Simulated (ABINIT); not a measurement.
# TiPd (Pm-3m) in ABINIT: further runs

One crystal, TiPd, is run at these levels: LDA, PBE; tasks: single point, relaxation of cell and atoms.

Everything below comes from runs of ABINIT 10.8.3 (patched build). Logs are shortened: lines on timing, memory, paths and dates and some standing lists are left out, and cuts for length are marked. The log counts tension as positive stress, the text compression.

### Step 1. The crystal as given

The structure is cubic, space group Pm-3m (No. 221). The conventional cell has a = 3.180 Å, b = 3.180 Å, c = 3.180 Å, α = 90.00°, β = 90.00°, γ = 90.00°. Pd (site symmetry m-3m) has 8 Ti at 2.75 Å as nearest neighbours. Ti (site symmetry m-3m) has 8 Pd at 2.75 Å as nearest neighbours.

### Step 2. Single point, LDA

File run.abi:

```
# Pseudopotentials
pp_dirpath "./"
pseudos "Pd.upf, Ti.upf"

# Structure
acell 6.0093290763 6.0093290763 6.0093290763
rprim
     1.0000000000     0.0000000000     0.0000000000
     0.0000000000     1.0000000000     0.0000000000
     0.0000000000     0.0000000000     1.0000000000
ntypat 2
znucl 46 22
natom 2
typat 1 2
xred
     0.0000000000     0.0000000000     0.0000000000
     0.5000000000     0.5000000000     0.5000000000

# Plane-wave basis
ecut 35.0

# k points
kptopt 1
ngkpt 6 6 6
nshiftk 1
shiftk 0.0 0.0 0.0

# Exchange and correlation
ixc 7

# Bands and occupations
nband 19
occopt 3
tsmear 0.00183747

# SCF cycle
nstep 100
tolvrs 1.0e-10

# Output
iomode 3
prtwf 0
prtden 0
prteig 0
prtebands 0
```

Potentials or basis: PseudoDojo NC SR LDA v0.4.1 standard.

Run with:

```bash
$ abinit run.abi > log 2>&1
```

run.abo:

```text
.Version 10.8.3 of ABINIT
 Symmetries : space group Pm -3 m (#221); Bravais cP (primitive cubic)
================================================================================
 Values of the parameters that define the memory need of the present run
     intxc =       0    ionmov =       0      iscf =       7    lmnmax =       6
     lnmax =       6     mgfft =      36  mpssoang =       3    mqgrid =    3001
     natom =       2  nloc_mem =       1    nspden =       1   nspinor =       1
    nsppol =       1      nsym =      48    n1xccc =    2501    ntypat =       2
    occopt =       3   xclevel =       1
       mpw =        2164          nfft =       46656          nkpt =          20
================================================================================
================================================================================

--------------------------------------------------------------------------------
------------- Echo of variables that govern the present computation ------------
--------------------------------------------------------------------------------
 -outvars: echo values of preprocessed input variables --------
            acell      6.0093290763E+00  6.0093290763E+00  6.0093290763E+00 Bohr
              amu      1.06420000E+02  4.78800000E+01
             ecut      3.50000000E+01 Hartree
              ixc           7
         kptrlatt        6    0    0      0    6    0      0    0    6
          kptrlen      3.60559745E+01
            natom           2
            nband          19
            ngfft          36      36      36
             nkpt          20
            nstep         100
             nsym          48
           ntypat           2
           occopt           3
           prtden           0
        prtebands           0
           prteig           0
            prtwf           0
          spgroup         221
           tolvrs      1.00000000E-10
           tsmear      1.83747000E-03 Hartree
            typat      1  2
           xangst      0.0000000000E+00  0.0000000000E+00  0.0000000000E+00
                       1.5899999989E+00  1.5899999989E+00  1.5899999989E+00
            xcart      0.0000000000E+00  0.0000000000E+00  0.0000000000E+00
                       3.0046645382E+00  3.0046645382E+00  3.0046645382E+00
             xred      0.0000000000E+00  0.0000000000E+00  0.0000000000E+00
                       5.0000000000E-01  5.0000000000E-01  5.0000000000E-01
            znucl       46.00000   22.00000

================================================================================

 chkinp: Checking input parameters for consistency.

================================================================================
== DATASET  1 ==================================================================

--- !DatasetInfo
iteration_state: {dtset: 1, }
dimensions: {natom: 2, nkpt: 20, mband: 19, nsppol: 1, nspinor: 1, nspden: 1, mpw: 2164, }
cutoff_energies: {ecut:  35.0, pawecutdg:  -1.0, }
electrons: {nelect:   3.00000000E+01, charge:   0.00000000E+00, occopt:   3.00000000E+00, tsmear:   1.83747000E-03, }
[... 101 lines left out ...]
    2        2.00000          9.43340159
================================================================================

 ----iterations are completed or convergence reached----

 Mean square residual over all n,k,spin=   11.023E-08; max=  17.755E-06
 reduced coordinates (array xred) for    2 atoms
       0.000000000000      0.000000000000      0.000000000000
       0.500000000000      0.500000000000      0.500000000000
 rms dE/dt=  0.0000E+00; max dE/dt=  0.0000E+00; dE/dt below (all hartree)
    1       0.000000000000      0.000000000000      0.000000000000
    2       0.000000000000      0.000000000000      0.000000000000

 cartesian coordinates (angstrom) at end:
    1      0.00000000000000     0.00000000000000     0.00000000000000
    2      1.58999999891869     1.58999999891869     1.58999999891869

 cartesian forces (hartree/bohr) at end:
    1     -0.00000000000000    -0.00000000000000    -0.00000000000000
    2     -0.00000000000000    -0.00000000000000    -0.00000000000000
 frms,max,avg= 0.0000000E+00 0.0000000E+00   0.000E+00  0.000E+00  0.000E+00 h/b

 cartesian forces (eV/Angstrom) at end:
    1     -0.00000000000000    -0.00000000000000    -0.00000000000000
    2     -0.00000000000000    -0.00000000000000    -0.00000000000000
 frms,max,avg= 0.0000000E+00 0.0000000E+00   0.000E+00  0.000E+00  0.000E+00 e/A
 length scales=  6.009329076300  6.009329076300  6.009329076300 bohr
              =  3.179999997837  3.179999997837  3.179999997837 angstroms
 Fermi (or HOMO) energy (hartree) =   0.42350   Average Vxc (hartree)=  -0.47521
 Eigenvalues (hartree) for nkpt=  20  k points:
 kpt#   1, nband= 19, wtk=  0.00463, kpt=  0.0000  0.0000  0.0000 (reduced coord)
  -2.70014   -1.66992   -1.44247   -1.44247   -1.44247   -0.80515   -0.80515   -0.80515
   0.15278    0.23376    0.23376    0.31022    0.31022    0.31022    0.43809    0.43809
   0.50008    0.50008    0.50008
      occupation numbers for kpt#   1
   2.00000    2.00000    2.00000    2.00000    2.00000    2.00000    2.00000    2.00000
   2.00000    2.00000    2.00000    2.00000    2.00000    2.00000    0.00071    0.00071
   0.00000    0.00000    0.00000
 prteigrs : prtvol=0 or 1, do not print more k-points.

--- !EnergyTerms
iteration_state     : {dtset: 1, }
comment             : Components of total free energy in Hartree
kinetic             :  6.86667473534198E+01
hartree             :  4.07000599921941E+01
xc                  : -2.91079979133349E+01
Ewald energy        : -1.39307694602065E+02
psp_core            :  5.68457895541812E+00
local_psp           : -1.42273474423075E+02
non_local_psp       :  1.29915140582642E+00
internal            : -1.94338629231617E+02
'-kT*entropy'       : -1.28419572191571E-03
total_energy        : -1.94339913427339E+02
total_energy_eV     : -5.28825844728182E+03
band_energy         : -1.80278651377100E+01
...

 Cartesian components of stress tensor (hartree/bohr^3)
  sigma(1 1)=  4.71095723E-04  sigma(3 2)=  0.00000000E+00
  sigma(2 2)=  4.71095723E-04  sigma(3 1)=  0.00000000E+00
  sigma(3 3)=  4.71095723E-04  sigma(2 1)=  0.00000000E+00

-Cartesian components of stress tensor (GPa)         [Pressure= -1.3860E+01 GPa]
- sigma(1 1)=  1.38601147E+01  sigma(3 2)=  0.00000000E+00
- sigma(2 2)=  1.38601147E+01  sigma(3 1)=  0.00000000E+00
- sigma(3 3)=  1.38601147E+01  sigma(2 1)=  0.00000000E+00

== END DATASET(S) ==============================================================
================================================================================

 -outvars: echo values of variables after computation  --------
            acell      6.0093290763E+00  6.0093290763E+00  6.0093290763E+00 Bohr
           etotal     -1.9433991343E+02
            fcart     -0.0000000000E+00 -0.0000000000E+00 -0.0000000000E+00
                      -0.0000000000E+00 -0.0000000000E+00 -0.0000000000E+00
           strten      4.7109572259E-04  4.7109572259E-04  4.7109572259E-04
                       0.0000000000E+00  0.0000000000E+00  0.0000000000E+00
           xangst      0.0000000000E+00  0.0000000000E+00  0.0000000000E+00
                       1.5899999989E+00  1.5899999989E+00  1.5899999989E+00
             xred      0.0000000000E+00  0.0000000000E+00  0.0000000000E+00
                       5.0000000000E-01  5.0000000000E-01  5.0000000000E-01
 Calculation completed.
```

It took 38 s on 1 thread of Arm Neoverse V1, shared host; peak memory 0.07 GiB.

Results:

- Free energy: -5288.2584 eV
- Band gap on the k mesh: none (metal or under the smearing width)
- Valence electrons inside the program's atomic spheres: Pd 15.22; Ti 9.43

Levels at points of the mesh, in eV from the Fermi level:
```tsv
k point	band 13	band 14	band 15	band 16	band 17	band 18
(0.00, 0.00, 0.00)	-3.08	-3.08	0.40	0.40	2.08	2.08
(0.50, 0.00, 0.00)	-3.38	-2.69	-0.89	-0.65	0.32	0.32
(0.50, 0.50, 0.00)	-2.00	-0.81	0.44	0.44	0.82	2.12
(0.50, 0.50, 0.50)	-1.96	-1.73	-1.73	-1.73	2.27	2.27
```

Caveat: the cutoff is too short for stress, so the log's stress isn't used.

### Step 3. Relaxation of cell and atoms, PBE

File run.abi:

```
pp_dirpath "./"
pseudos "Pd.GGA_PBE-JTH.xml, Ti.GGA_PBE-JTH.xml"

acell 6.0093290763 6.0093290763 6.0093290763
rprim
     1.0000000000     0.0000000000     0.0000000000
     0.0000000000     1.0000000000     0.0000000000
     0.0000000000     0.0000000000     1.0000000000
ntypat 2
znucl 46 22
natom 2
typat 1 2
chkprim 0
chksymtnons 0
tolsym 1.0e-6
xred
            0.0            0.0            0.0
            1/2            1/2            1/2

ecut 22.0
pawecutdg 44.0
pawxcdev 0
ecutsm 0.5

kptopt 1
ngkpt 6 6 6
nshiftk 1
shiftk 0.0 0.0 0.0

ixc 11

nband 19
occopt 3
tsmear 0.05 eV

nstep 80
tolvrs 1.0e-10

iomode 3
prteig 0
prtebands 0
prtwf 0
prtden 0

ionmov 2
optcell 2
ntime 50
tolmxf 2.0e-5
dilatmx 1.08
```

Potentials or basis: JTH PAW PBE v2.0.

Run with:

```bash
$ abinit run.abi > log 2>&1
```

Wall time 100 s (1 thread of Arm Neoverse V1, shared host); peak memory 0.13 GiB.

It converged, with:

```yaml
Free_energy: -5102.2484 eV
Relaxed_volume: 16.02 Å³/atom
Relaxed_cell: a = 3.176 Å, b = 3.176 Å, c = 3.176 Å, α = 90.00°, β = 90.00°, γ = 90.00°
Space_group_after_relaxing_to_0.05_Å: Pm-3m (No. 221)
Energy_gained_by_relaxing: 0.1 meV/atom
Ionic_steps: 3
Pressure_after_relaxing: 0.0 GPa
Band_gap_on_the_k_mesh: none (metal or under the smearing width)
```

Step by step:
| step | energy change (eV) | largest force (eV/Å) | pressure (GPa) | volume (Å³) |
| --- | --- | --- | --- | --- |
| 1 | 0.0000 | 0.0000 | -0.59 | 32.16 |
| 2 | -0.0002 | 0.0000 | -0.32 | 32.10 |
| 3 | -0.0002 | 0.0000 | 0.00 | 32.03 |

Final structure:
```yaml
crystal:
  lattice:
    - [3.17581, 0.00000, 0.00000]
    - [0.00000, 3.17581, 0.00000]
    - [0.00000, 0.00000, 3.17581]
  atoms:
    - { symbol: Pd, position: [0.00000, 0.00000, 0.00000] }
    - { symbol: Ti, position: [0.50000, 0.50000, 0.50000] }
```
